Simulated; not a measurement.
**Na3BP2, one structure, two calculations**

Cell: a COD entry whose atoms were relaxed with PBE, the cell held.

Space group P2_1/c (No. 14); a = 6.9947, b = 9.2789, c = 9.1590 Å, β = 111.03°.

```csv
site,Wyckoff,site symmetry,x,y,z
Na1,4e,1,0.7368,0.7843,0.3177
Na5,4e,1,0.7785,0.0251,0.6102
Na9,4e,1,0.7578,0.4315,0.5236
B,4e,1,0.2258,0.6712,0.1823
P17,4e,1,0.4467,0.5591,0.2317
P21,4e,1,0.9986,0.7768,0.1359
```

One atom of each set is listed.

First run. Method: Kohn–Sham DFT, PBE, plane waves and PAW, scalar-relativistic, 420 eV cutoff, Γ-centred 5×3×4 k-points, Fermi–Dirac smearing 0.02 eV.

```
site  V_zz (10²¹ V/m²)     η
 Na1              0.40  0.44
 Na5             -0.74  0.31
 Na9             -0.86  0.86
   B             -2.89  0.07
 P17              1.44  0.22
 P21             -1.00  0.89
```

Second run. The same atoms and settings, except that the functional is r2SCAN and the cutoff is 500 eV.

Problem. Given the first result, estimate the second.

Solution. 

```json
{"site": "Na1", "V_zz": "0.41", "η": "0.44", "change of V_zz": "+0.01"}
{"site": "Na5", "V_zz": "-0.79", "η": "0.30", "change of V_zz": "-0.05"}
{"site": "Na9", "V_zz": "-0.92", "η": "0.85", "change of V_zz": "-0.06"}
{"site": "B", "V_zz": "-3.03", "η": "0.06", "change of V_zz": "-0.14"}
{"site": "P17", "V_zz": "1.27", "η": "0.11", "change of V_zz": "-0.17"}
{"site": "P21", "V_zz": "0.70", "η": "0.83", "change of V_zz": "–"}
```

The largest change of V_zz along a kept axis is on P17, from 1.44 to 1.27. The whole tensor moves most on P21, by 0.37 along its most changed direction. In per cent, |V_zz| changes by +6 to +8 on Na, +5 on B, -12 on P (all sites that start above 0.5, bar those whose gradient vanishes or changes sign or whose main axis turns by over 40°). On P17 V_xx and V_yy change places (or their axes turn by over 50°), so the two values of η hide a larger change. On P21 the largest principal value lies along another axis in the second run, so the two V_zz can't be compared directly.

Of two timed runs behind this (inputs of 24 atoms), the shorter took 2.3 min of wall time and the longer 3.5 min, on one thread of Intel Xeon Platinum 8488C (Sapphire Rapids). Launch command: `dft run input.yaml --threads 1 --pin off --max-ram 3072MiB --backend cpu --events-out ev --progress --plain --runs-dir out`. The hosts were shared, and the program was a development build.
